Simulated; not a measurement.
HCN on a (100) slab of ZnO (P6_3mc (No. 186)), 6 planes, outer planes ZnO (top) and ZnO (bottom), 1 a cell of 34.2 Å², relaxed and still whole (its atoms last):

```xyz
27
Lattice="6.5095 0.0000 0.0000 0.0000 5.2564 0.0000 0.0000 0.0000 26.7925" Properties=species:S:1:pos:R:3 pbc="T T T"
Zn    3.2547    5.2479    8.0000
Zn    0.0000    5.2479    8.0000
O     3.2547    3.2564    8.0000
O     0.0000    3.2564    8.0000
Zn    4.8821    2.6197    8.9396
Zn    1.6274    2.6197    8.9396
O     4.8821    0.6282    8.9396
O     1.6274    0.6282    8.9396
Zn    4.8821    5.2479   10.8187
Zn    1.6274    5.2479   10.8187
O     4.8821    3.2564   10.8187
O     1.6274    3.2564   10.8187
Zn    0.0025    2.6030   11.6977
Zn    3.2523    2.6030   11.6977
O    -0.0019    0.6185   11.7407
O     3.2566    0.6185   11.7407
Zn   -0.0071    5.2410   13.7068
Zn    3.2619    5.2410   13.7068
O    -0.0045    3.2518   13.6304
O     3.2592    3.2518   13.6304
Zn    1.6274    2.4720   14.3131
Zn    4.8821    2.4138   14.2392
O     1.6274    0.5894   14.5275
O     4.8821    0.5834   14.5845
C     1.6274    1.5980   16.9749
N     1.6274    2.7548   16.8687
H     1.6274    0.5201   17.0488
```

The calculation used DFT PBE+D3(BJ), scalar-relativistic, plane waves, PAW. Settings: cutoff 420 eV, Γ-centred mesh 3×3×1 on the computed 27-atom cell, Gaussian smearing of 0.05 eV; no spin polarisation. A dipole correction removes the field between periodic images along c.

It binds with 0.51 eV a molecule against the clean slab and the free molecule (no zero-point or thermal terms); its shortest contact is H–O 2.52 Å. Take first-order desorption with no barrier to adsorption, no reaction on the face and an assumed prefactor of 10^13 s⁻¹.

(1) How long does a molecule stay at 573 K?

(2) Where does its peak lie in a desorption experiment heated at 2 K/s?

(3) Is this physisorption or chemisorption?

The clean reference is an ideal cut relaxed in this small cell. Real faces with dangling bonds reconstruct or are passivated, and a lower clean face would weaken the binding, shorten τ and lower T_p.

## Answers

(1) τ = ν⁻¹·exp(E/k_BT) with k_BT = 0.0494 eV: E/k_BT = 10.3, so τ ≈ 3×10^-9 s. At about one hit a site a second (10⁻⁶ mbar) the coverage is near τ × 1 s⁻¹, so a layer needs roughly 3×10^2 mbar.

(2) The peak obeys E/(k_B·T_p²) = (ν/β)·exp(−E/k_BT_p). Solving gives T_p ≈ 191 K (E/k_BT_p = 31.1). An error of 0.1 eV in E moves it by about 37 K, and larger molecules have larger prefactors, which lowers it.

(3) The tightest contact, N–Zn 2.57 Å, is 1.33 times the sum of covalent radii, and deformation and lateral interaction add up to -0.13 eV; about 0.03 e cross the plane between them. It lies between the two: closer or more distorted than a van der Waals contact, longer than a covalent bond.

Wall-clock times, where recorded: PBE+D3(BJ) cell relaxation (4 atoms), 8.5 s on 8 threads; PBE+D3(BJ) single point (3 runs, 3 to 27 atoms), 1.7 to 26 s each on 4 threads; PBE+D3(BJ) relaxation (4 runs, 3 to 27 atoms), 8.6 s to 9.7 min each on 4 threads. They ran on various AMD EPYC and Arm Neoverse processors. Launch command of the longest: `dft run input.yaml --threads 4 --pin off --max-ram 10240MiB --backend cpu --events-out ev --progress --plain --runs-dir out`. This isn't a like-for-like benchmark. The hosts were shared with other jobs. The program was a development build.
